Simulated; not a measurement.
# Cu3Ge: the effect of target pressure

The system is Cu3Ge.

```
Ge Cu
1.0
     2.72837    0.00000    0.00000
    -1.36419    2.36284    0.00000
     0.00000    0.00000    8.26948
Ge Cu
1 3
Direct
  0.00000 0.00000 0.00000
  0.66667 0.33333 0.25769
  0.66667 0.33333 0.74231
  0.00000 0.00000 0.50000
```

The cell comes from a database or a generator and needn't be the stable form of this composition.

Alike in all runs:

```yaml
Program: an electronic-structure code
Task: relaxation of cell and atoms
Functional: PBEsol
Potentials_or_basis: built-in PAW
Cutoff: "420 eV (not typed: the program's choice for these potentials)"
k_mesh: 11 × 11 × 4
Occupations: fermi-dirac, width 0.05 eV
Spin: no spin polarisation
```

Each run relaxes the cell or the atoms first.

Task: One run gave: relaxed volume 11.36 Å³/atom. Which target pressure did it use?
A. 20 GPa
B. 30 GPa
C. 10 GPa
D. 0 GPa
E. 5 GPa

Result: A.

```csv
target pressure,relaxed volume (Å³/atom)
0 GPa,12.73
2 GPa,12.55
5 GPa,12.30
10 GPa,11.94
20 GPa,11.36
30 GPa,10.91
```

Caveats: the plane-wave basis is chosen anew once the cell has moved, so the energies of steps on either side of that aren't comparable; the PAW data sets come from PBE, with cores solved anew for the run's functional, which leaves a small shift of forces and pressure; the volume moved by over 15 % (some runs).

Timing: 6 timed runs behind this (PBEsol cell relaxation; inputs of 4 atoms) took 34 to 49 s of wall time each (median 41 s), on 2 threads of Arm Neoverse V2. Launch command: `dft run input.yaml --threads 2 --pin off --max-ram 5632MiB --backend cpu --events-out ev --progress --plain --runs-dir out`. The hosts were shared, and the program was a development build.
